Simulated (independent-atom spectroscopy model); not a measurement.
Microprobe k-ratios of LiAs

Material: LiAs, density 3.773 g/cm³ (from a cell in the Crystallography Open Database). k-ratios are calculated against notional pure-element standards by Monte Carlo with 8000 tracks; absorption is included, secondary fluorescence is not, and H to Be give no line.

Input settings:

```yaml
task: "epma"
elements: ["Li", "As"]
counts: [1, 1]
density: 3.773   # g/cm^3
beam_energy: 5.0   # keV
take_off_angle: 52.5   # deg
```

Beam 5 keV at normal incidence, take-off angle 52.5°.

```
 line  mass share (%)  k-ratio  k / mass fraction  escaping fraction  mean depth (nm)
As Lα            91.5    0.882               0.96               0.96               72
```

Run: 0.17 s of CPU time on 1 thread of Intel(R) Xeon(R) Processor @ 2.60GHz (shared host), peak memory 0.87 GiB. The time includes the standards where they had not yet been cached.
